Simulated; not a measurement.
## NiO: the effect of functional

The system is NiO.

```
Ni O
1.0
     0.00000    2.04332    2.04332
     2.04332    0.00000    2.04332
     2.04332    2.04332    0.00000
Ni O
1 1
Direct
  0.00000 0.00000 0.00000
  0.50000 0.50000 0.50000
```

The cell isn't the ideal one: volume scaled by 0.94.

Alike in all runs:

| Property | Result |
| --- | --- |
| Program | unnamed code |
| Task | single point |
| Potentials or basis | all-electron LAPW, scalar-relativistic |
| Basis error allowed | 0.001 eV/atom |
| k mesh | 11 × 11 × 11 |
| Occupations | fermi-dirac, width 0.05 eV |
| Spin | collinear spin, ferromagnetic start |
| Starting moments | [1.0, 0.0] μB |

```tsv
functional	cutoff	gap on the mesh (eV)	pressure (GPa)	moment (μB)
LDA	395 eV (chosen from the basis error)	none	-7.6	0.31
PBEsol	396 eV (chosen from the basis error)	none	5.2	1.26
r2SCAN	396 eV (chosen from the basis error)	?	?	?
```

Q: What does the run with functional r2SCAN give?

A: gap on the mesh 0.70 eV; pressure 18.6 GPa; moment 2.00 μB.

Caveats: semilocal functionals often make such compounds metallic where correlation or magnetic order opens a gap, which also shifts bond lengths (some runs); a cell with one magnetic atom can't hold antiferromagnetic order, which such compounds often take (some runs); an odd mesh through Γ misses points on the zone boundary, where band edges often lie (some runs).

A gap of «none» marks a metal or a gap under the smearing width.

Wall times with 2 atoms in the input: LDA single point, 16 s; PBEsol single point, 17 s; r2SCAN single point, 33 s. They ran on 2 threads of Arm Neoverse V1. Launch command: `dft run input.yaml --threads 2 --pin off --max-ram 6144MiB --backend cpu --events-out ev --progress --plain --runs-dir out`. Each time covers all that its run computed. The hosts were shared, so the times are rough. The program was a development build.
